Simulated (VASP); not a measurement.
A run of VASP 6.6.1:

The input POSCAR:

```
GaAs
1.0
    3.9935904432      0.0000000000      0.0000000000
   -1.9967952216      3.4585507761      0.0000000000
    0.0000000000      0.0000000000      6.5861091900
As Ga
2 2
Direct
    0.6666666667      0.3333333333      0.8740159000
    0.3333333333      0.6666666667      0.3740159000
    0.6666666667      0.3333333333      0.4999841000
    0.3333333333      0.6666666667      0.9999841000
```

INCAR.step1

```
SYSTEM = GaAs
PREC = Accurate ; ENCUT = 600
EDIFF = 1E-8 ; ISMEAR = -1
SIGMA = 0.05 ; LREAL = .FALSE.
LASPH = .TRUE. ; NELM = 80
ALGO = Fast ; ISIF = 3
LWAVE = .FALSE. ; LCHARG = .FALSE.
GGA = PE ; IBRION = 2
NSW = 40 ; EDIFFG = -0.002
```

The input INCAR.step2:

```
SYSTEM = GaAs
PREC = Accurate ; ENCUT = 600
EDIFF = 1E-8 ; ISMEAR = -1
SIGMA = 0.05 ; LREAL = .FALSE.
LASPH = .TRUE. ; NELM = 80
ALGO = Fast ; ISIF = 3
LWAVE = .FALSE. ; LCHARG = .FALSE.
GGA = PE ; IBRION = 6
NFREE = 2 ; POTIM = 0.015
NSW = 1
```

Contents of KPOINTS:

```
Automatic mesh
0
G
  6 6 3
  0 0 0
```

Potentials or basis: VASP PAW PBE potentials, release 64 (As, Ga_d).

The run is started by

```bash
$ cat potpaw_PBE.64/As/POTCAR potpaw_PBE.64/Ga_d/POTCAR > POTCAR
$ cp INCAR.step1 INCAR
$ mpirun -np 1 vasp_std > vasp.out
$ cp CONTCAR POSCAR
$ cp INCAR.step2 INCAR
$ mpirun -np 1 vasp_std > vasp.out
```

Hardware: 1 thread of Intel(R) Xeon(R) Platinum 8375C CPU @ 2.90GHz (Ice Lake), on a shared host.

Problem. How long does it take, and how much memory?

Solution. It took 20 min on 1 thread of Intel(R) Xeon(R) Platinum 8375C CPU @ 2.90GHz (Ice Lake), on a shared host, peak memory 0.42 GiB. Counts: scf iterations 274, k points 14, ion steps 6.
